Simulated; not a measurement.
Level of theory: DFT PBE, scalar-relativistic, plane waves, PAW. All cells share a 420 eV cutoff and Γ-centred k meshes spaced at most about 0.3 Å⁻¹ (about 0.25 or finer for metals, 2π included). No spin polarisation.

These are static total energies at zero pressure.

Two relaxed structures of PtS₂:

A.

```xyz
6
Lattice="5.4515 0.0000 0.0000 0.0000 5.4515 0.0000 0.0000 0.0000 3.8205" Properties=species:S:1:pos:R:3 pbc="T T T"
Pt    0.0000    0.0000    0.0000
Pt    2.7257    2.7257    1.9102
S     3.7623    1.6892    0.0000
S     1.6892    3.7623    0.0000
S     1.0365    1.0365    1.9102
S     4.4149    4.4149    1.9102
```

B.

```xyz
3
Lattice="2.6016 -4.0853 0.0000 2.6016 4.0853 0.0000 0.0000 0.0000 2.6919" Properties=species:S:1:pos:R:3 pbc="T T T"
Pt    2.6016    0.0000    1.3459
S     1.3008    2.0427    1.3459
S     1.3008   -2.0427    1.3459
```

Question: Which would you expect to be lower, and how large is the difference?

Answer: A is lower, by 0.35 eV/atom. A has the rutile type, space group P4_2/mnm (No. 136), 18.9 Å³/atom and no gap on its mesh; B has space group Cmmm (No. 65), 19.1 Å³/atom and no gap. Counting S atoms around Pt (those within 1.25 times the shortest such distance or 1.15 times the sum of covalent radii), A has Pt 6 and B has Pt 4. In A, Pt has 6 S at 2.39–2.41 Å; around S lie 3 Pt at 2.39–2.41 Å. In B, Pt is surrounded by 4 S at 2.42 Å and 2 Pt at 2.69 Å; around S lie 2 Pt at 2.42 Å and 4 S at 2.60–2.69 Å. Both come from invented guesses. The lowest form computed isn't among them: it has the cadmium iodide type, space group P-3m1 (No. 164), 24.0 Å³/atom, is reached from a cell as deposited in COD and lies 0.35 eV/atom below the best shown.

Spin–orbit coupling, which can matter for Pt, is left out. Cells relaxed within their symmetry can be saddle points. Some candidate types were left out of the draw beforehand, so a known form may be missing.
